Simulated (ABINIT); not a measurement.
The system is TiS.

```
Ti S
1.0
     3.26717    0.00000    0.00000
    -1.63359    2.82945    0.00000
     0.00000    0.00000    3.21706
Ti S
1 1
Direct
  0.66667 0.33333 0.00000
  0.00000 0.00000 0.50000
```

The cell comes from a database or a generator and needn't be the stable form of this composition.

Base run:

```yaml
Program: ABINIT 10.8.3 (patched build)
Functional: revPBE
Potentials_or_basis: JTH PAW PBE v2.0
Cutoff: 653 eV
k_mesh: 9 × 9 × 8
Occupations: fermi-dirac, width 0.05 eV
Spin: no spin polarisation
```

Its results: band gap on the k mesh none (metal or under the smearing width); pressure 2.7 GPa.

Problem. After a change of settings the same cell gave: band gap on the k mesh none (metal or under the smearing width); pressure 8.4 GPa. Which change was it?
A. functional from revPBE to PBEsol
B. functional from revPBE to RPBE
C. functional from revPBE to BLYP
D. functional from revPBE to WC

Solution. C.

Caveats: the PAW data sets were made with another functional, which shifts forces and pressure a little.

Runs at the PBE level aren't shown here.

Time and hardware: 8 timed runs behind this (inputs of 2 atoms) needed 29 to 39 s of wall time each (median 36 s), on one thread of Arm Neoverse V1. Among them: RPBE single point, 34 s; WC single point, 35 s; PBEsol single point, 36 s; revPBE single point, 37 s. Each time covers all that its run computed. The hosts were shared with other jobs.
